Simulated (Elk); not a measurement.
## I in Elk: the effect of functional

The system is I.

```
I
1.0
     3.63503   -2.39502    0.00000
     3.63503    2.39502    0.00000
     0.00000    0.00000    9.79344
I
4
Direct
  0.64930 0.35070 0.38440
  0.14930 0.85070 0.11560
  0.35070 0.64930 0.61560
  0.85070 0.14930 0.88440
```

Alike in all runs:

```yaml
Program: Elk 11.2.3 (patched build)
Task: band structure
Potentials_or_basis: APW+lo
rgkmax: 8
k_mesh: 7 × 7 × 3
Occupations: fermi-dirac, width 0.05 eV
Spin: no spin polarisation
```

Q: One run gave: gap on the mesh 1.72 eV. Which functional did it use?
A. TB-mBJ
B. LDA
C. PBEsol

A: A.

```tsv
functional	gap on the mesh (eV)
PBEsol	1.26
LDA	1.21
TB-mBJ	1.72
```

Caveats: spin-orbit coupling is left out, which moves the levels of the heavy elements; some core charge leaks from the spheres; this is a model potential without an energy functional, so only levels have meaning (some runs).

A k mesh can miss the band edges.

Runs at the PBE level aren't shown here.

Wall times with 4 atoms in the input: LDA band structure, 29 s; PBEsol band structure, 29 s; TB-mBJ band structure, 2.3 min. They ran on 8 threads of AMD EPYC 9R45 (Zen 5). Launch command: `OMP_NUM_THREADS=8 elk`. The times give a sense of scale, and aren't a controlled comparison. The hosts were shared, so the times are rough.
